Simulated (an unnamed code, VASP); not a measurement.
This is a calculation of HfC for VASP 6.6.1.

File POSCAR:

```
HfC
1.0
    0.0000000000      2.3250000000      2.3250000000
    2.3250000000      0.0000000000      2.3250000000
    2.3250000000      2.3250000000      0.0000000000
Hf C
1 1
Direct
    0.5000000000      0.5000000000      0.5000000000
    0.0000000000      0.0000000000      0.0000000000
```

Contents of INCAR.step1:

```
PREC = Accurate
ENCUT = 520
EDIFF = 1E-5
ISMEAR = -1
SIGMA = 0.05
LREAL = False
LASPH = True
NELM = 80
ALGO = Normal
ISIF = 2
LWAVE = True
LCHARG = False
LMAXMIX = 4
NBANDS = 14
GGA = PE
```

The input INCAR.step2:

```
PREC = Accurate
ENCUT = 520
EDIFF = 1E-6
ISMEAR = -1
SIGMA = 0.05
LREAL = False
LASPH = True
NELM = 80
ALGO = Normal
ISIF = 2
LWAVE = False
LCHARG = False
LMAXMIX = 4
GGA = PS
LHFCALC = True
HFSCREEN = 0.2
PRECFOCK = Normal
NBANDS = 14
ISTART = 1
```

KPOINTS

```
regular mesh
0
Gamma
  5 5 5
```

Contents of KPOINTS_OPT:

```
path GXWKGLUWLK,UX
8
line-mode
reciprocal
 0.0000000000  0.0000000000  0.0000000000  G
 0.5000000000  0.0000000000  0.5000000000  X

 0.5000000000  0.0000000000  0.5000000000  X
 0.5000000000  0.2500000000  0.7500000000  W

 0.5000000000  0.2500000000  0.7500000000  W
 0.3750000000  0.3750000000  0.7500000000  K

 0.3750000000  0.3750000000  0.7500000000  K
 0.0000000000  0.0000000000  0.0000000000  G

 0.0000000000  0.0000000000  0.0000000000  G
 0.5000000000  0.5000000000  0.5000000000  L

 0.5000000000  0.5000000000  0.5000000000  L
 0.6250000000  0.2500000000  0.6250000000  U

 0.6250000000  0.2500000000  0.6250000000  U
 0.5000000000  0.2500000000  0.7500000000  W

 0.5000000000  0.2500000000  0.7500000000  W
 0.5000000000  0.5000000000  0.5000000000  L

 0.5000000000  0.5000000000  0.5000000000  L
 0.3750000000  0.3750000000  0.7500000000  K

 0.6250000000  0.2500000000  0.6250000000  U
 0.5000000000  0.0000000000  0.5000000000  X
```

Potentials or basis: VASP PAW PBE potentials, release 64 (Hf_pv, C).

Run with:

```sh
$ cat potpaw_PBE.64/Hf_pv/POTCAR potpaw_PBE.64/C/POTCAR > POTCAR
$ cp INCAR.step1 INCAR
$ mpirun -np 1 vasp_std > vasp.out
$ cp INCAR.step2 INCAR
$ mpirun -np 1 vasp_std > vasp.out
```

Problem. Set up the same calculation for the unnamed code. Potentials there: unnamed-code PAW.

Solution. As run (the cutoff follows the program's own potentials):

File input.yaml:

```yaml
crystal:
  lattice:
    - [0.0, 2.325, 2.325]
    - [2.325, 0.0, 2.325]
    - [2.325, 2.325, 0.0]
  atoms:
    - { symbol: Hf, position: [0.5, 0.5, 0.5] }
    - { symbol: C, position: [0.0, 0.0, 0.0] }
hamiltonian:
  xc:
    exchange: hjs_pbesol
    correlation: pbesol
    exx: { coeff: 0.25, omega: 0.207 }
  pseudopotentials: { kind: paw }
kpoints:
  mp_grid: { grid: [5, 5, 5] }
  band_path:
    path:
      - [[0.0, 0.0, 0.0], [0.5, 0.0, 0.5], [0.5, 0.25, 0.75], [0.375, 0.375, 0.75], [0.0, 0.0, 0.0], [0.5, 0.5, 0.5], [0.625, 0.25, 0.625], [0.5, 0.25, 0.75], [0.5, 0.5, 0.5], [0.375, 0.375, 0.75]]
      - [[0.625, 0.25, 0.625], [0.5, 0.0, 0.5]]
    npoints: 4
scf:
  occupations: { method: fermi_dirac, width: 0.05 }
  n_extra_bands: 6
output:
  forces: true
  stress: true
  eigenvalues: true
  fatbands: false
```

Potentials or basis: unnamed-code PAW.

The run is started by

```sh
$ dft run input.yaml --threads 2 --pin off --max-ram 5632MiB --backend cpu --events-out ev --progress --plain --runs-dir out
```

Both were run:

|  | VASP | unnamed code | unnamed code less VASP |
| --- | --- | --- | --- |
| gap on the k mesh at the Fermi level (eV) | none | none | - |
| pressure (GPa) | -8.2 | -5.4 | +2.80 |

A gap of «none» marks a metal or a gap that the smearing closes. The functional is the same, so the differences come from potentials, cutoffs and numerics. The two sets of potentials don't hold the same shells in valence.

Caveats: the k mesh is coarse (spacing up to 0.47 Å⁻¹), so the values aren't converged, least of all with exact exchange; spin-orbit coupling is left out, which moves the levels of the heavy elements; the PAW data sets were made with another functional, which shifts forces and pressure a little (VASP); the PAW data sets come from PBE, with cores solved anew for the run's functional, which leaves a small shift of forces and pressure (unnamed code); the thresholds are loose for stress (unnamed code).

Run times:

|  | VASP | unnamed code |
| --- | --- | --- |
| wall time | not given | 168 s |
| run on | 1 core | 2 threads |
| processor | Intel Xeon Platinum 8488C (Sapphire Rapids) | Arm Neoverse N1 |
| launch command | `mpirun -np 1 vasp_std > vasp.out` | `dft run input.yaml --threads 2 --pin off --max-ram 5632MiB --backend cpu --events-out ev --progress --plain --runs-dir out` |

Each run was timed once on a host shared with other jobs, which can slow it. A run may also have computed things that aren't shown. The unnamed code was a development build. These times show the scale of the cost.
